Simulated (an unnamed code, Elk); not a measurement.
**Do two all-electron codes agree on Al?**

```
CELL_PARAMETERS angstrom
0.00000 2.02398 2.02398
2.02398 0.00000 2.02398
2.02398 2.02398 0.00000
ATOMIC_POSITIONS crystal
Al 0.00000 0.00000 0.00000
```

The cell is COD entry 4313206, as deposited and not checked against the literature; nothing was relaxed.

Levels of theory: DFT, PBE, all-electron LAPW, scalar-relativistic (unnamed code); DFT, PBE, all-electron APW+lo, Dirac cores, scalar-relativistic bands (Elk 11.2.3 with local patches).

For LAPW: a Γ-centred 14×14×14 k mesh, Fermi–Dirac smearing of 0.05 eV, basis error target 1 meV/atom, no spin polarisation. Elk uses a Γ-centred 12×12×12 k mesh, Fermi–Dirac smearing of 0.0272 eV, R·Kmax = 8 on the mean sphere radius, lmax = 10; local orbitals for empty d or f shells were added to the species files.

Levels are in eV from the Fermi level of each run, named by the unnamed code's filling and matched by band index.

```csv
quantity,unnamed code,Elk,difference
"highest filled level at W (0.500, 0.250, 0.750)",-0.811,-0.717,+0.094
"lowest empty level at W (0.500, 0.250, 0.750)",0.207,0.299,+0.092
"highest filled level at X (0.500, 0.000, 0.500)",-1.571,-1.478,+0.093
"lowest empty level at X (0.500, 0.000, 0.500)",5.284,5.380,+0.096
"third level below zero at K (0.375, 0.375, 0.750)",-1.848,-1.754,+0.094
"highest filled level at K (0.375, 0.375, 0.750)",-0.378,-0.283,+0.095
"lowest empty level at K (0.375, 0.375, 0.750)",6.567,6.670,+0.103
```

Question: How closely do the listed levels (all under 8 eV) agree, and where least?

Answer: On average within 95 meV; the largest difference is 103 meV, for the lowest empty level at K (0.375, 0.375, 0.750). Mesh, smearing or basis can differ between the runs, so the differences give a measure of numerical error and don't rank the programs.

Wall times: unnamed code, 3.3 s on one thread of Intel Xeon Platinum 8488C (Sapphire Rapids). The hosts were shared, and the unnamed code was a development build.
